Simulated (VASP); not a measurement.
A calculation with VASP 6.6.1 of MnPd (native input, structure from a POSCAR):

INCAR

```
ALGO = Normal
EDIFF = 1E-7
ENCUT = 520
GGA = PE
ISIF = 2
ISMEAR = 0
ISPIN = 2
LASPH = True
LCHARG = False
LMAXMIX = 4
LORBIT = 11
LREAL = False
LWAVE = False
MAGMOM = 0 4
NBANDS = 22
NELM = 120
PREC = Accurate
SIGMA = 0.05
```

Contents of KPOINTS:

```
k-points
0
Gamma
  9 9 9
```

Contents of POSCAR:

```
MnPd
3.1101
    1.000008064049      0.000000000000      0.000000000000
    0.000000000000      1.000008064049      0.000000000000
    0.000000000000      0.000000000000      1.000008064049
Pd Mn
1 1
Direct
    0.5000000000      0.5000000000      0.5000000000
    0.0000000000      0.0000000000      0.0000000000
```

Potentials or basis: VASP PAW PBE potentials, release 64 (Pd, Mn_pv).

Run with:

```sh
$ cat potpaw_PBE.64/Pd/POTCAR potpaw_PBE.64/Mn_pv/POTCAR > POTCAR
$ mpirun -np 1 vasp_std > vasp.out
```

The cell comes from a database or a generator and needn't be the stable form of this composition.

Task: Write the same calculation in another form: ASE script, structure from a CIF.

Result: As run:

run.py

```python
from ase.calculators.vasp import Vasp
from ase.dft.bandgap import bandgap
from ase.io import read

atoms = read('MnPd.cif', primitive_cell=True, subtrans_included=False)
atoms.set_initial_magnetic_moments([0.0, 4.0])
calc = Vasp(
    directory='calc',
    xc='pbe',
    pp='PBE',
    setups='recommended',
    prec='Accurate',
    encut=520,
    ediff=1e-06,
    ismear=0,
    sigma=0.05,
    lreal=False,
    lasph=True,
    nelm=100,
    algo='Normal',
    isif=2,
    lwave=False,
    lcharg=False,
    ispin=2,
    lorbit=11,
    lmaxmix=4,
    kpts=[9, 9, 9],
    gamma=True,
    nbands=22,
)
atoms.calc = calc

print('energy (eV):', atoms.get_potential_energy())
print('free energy (eV):', atoms.get_potential_energy(force_consistent=True))
print('forces (eV/A):')
print(atoms.get_forces())
print('stress (eV/A^3, Voigt):', atoms.get_stress())
print('Fermi level (eV):', calc.get_fermi_level())
print('moment (muB):', atoms.get_magnetic_moment())
print('site moments (muB):', atoms.get_magnetic_moments())
gap, top, bottom = bandgap(calc)
print('band gap (eV):', gap, 'from (spin, k, band)', top, 'to', bottom)
```

File MnPd.cif:

```cif
data_MnPd
_cell_length_a 3.11012508
_cell_length_b 3.11012508
_cell_length_c 3.11012508
_cell_angle_alpha 90.00000000
_cell_angle_beta 90.00000000
_cell_angle_gamma 90.00000000
_space_group_name_H-M_alt 'Pm-3m'
_space_group_name_Hall '-P 4 2 3'
_space_group_IT_number 221
loop_
_space_group_symop_operation_xyz
'x,y,z'
'-x,-y,-z'
'-y,x,z'
'y,-x,-z'
'-x,-y,z'
'x,y,-z'
'y,-x,z'
'-y,x,-z'
'x,-y,-z'
'-x,y,z'
'-y,-x,-z'
'y,x,z'
'-x,y,-z'
'x,-y,z'
'y,x,-z'
'-y,-x,z'
'z,x,y'
'-z,-x,-y'
'z,-y,x'
'-z,y,-x'
'z,-x,-y'
'-z,x,y'
'z,y,-x'
'-z,-y,x'
'-z,x,-y'
'z,-x,y'
'-z,-y,-x'
'z,y,x'
'-z,-x,y'
'z,x,-y'
'-z,y,x'
'z,-y,-x'
'y,z,x'
'-y,-z,-x'
'x,z,-y'
'-x,-z,y'
'-y,z,-x'
'y,-z,x'
'-x,z,y'
'x,-z,-y'
'-y,-z,x'
'y,z,-x'
'-x,-z,-y'
'x,z,y'
'y,-z,-x'
'-y,z,x'
'x,-z,y'
'-x,z,-y'
loop_
_atom_site_label
_atom_site_type_symbol
_atom_site_symmetry_multiplicity
_atom_site_Wyckoff_symbol
_atom_site_fract_x
_atom_site_fract_y
_atom_site_fract_z
_atom_site_occupancy
Pd1 Pd 1 b 0.5000000000 0.5000000000 0.5000000000 1
Mn1 Mn 1 a 0.0000000000 0.0000000000 0.0000000000 1
```

Potentials or basis: VASP PAW PBE potentials, release 64 (Pd, Mn_pv).

The run is started by

```console
$ python run.py
```

Both were run:

|  | native input, structure from a POSCAR | ASE script, structure from a CIF |
| --- | --- | --- |
| Pressure | 0.9 GPa | 0.8 GPa |
| Band gap on the k mesh | none (metal or under the smearing width) | none (metal or under the smearing width) |
| Net moment | 4.32 μB per cell | 4.32 μB per cell |
| Site moments | Pd +0.27; Mn +3.89 μB | Pd +0.27; Mn +3.88 μB |
| Valence electrons inside the program's atomic spheres | Pd 9.52; Mn 11.46 | Pd 9.52; Mn 11.46 |

Keys that steer only the numerical path or the files written may differ.

Timing: of two timed runs behind this (PBE single point; inputs of 2 atoms), the shorter took 97 s of wall time and the longer 1.7 min, on one MPI rank of AMD EPYC 7571. The hosts were shared, so the times are rough.
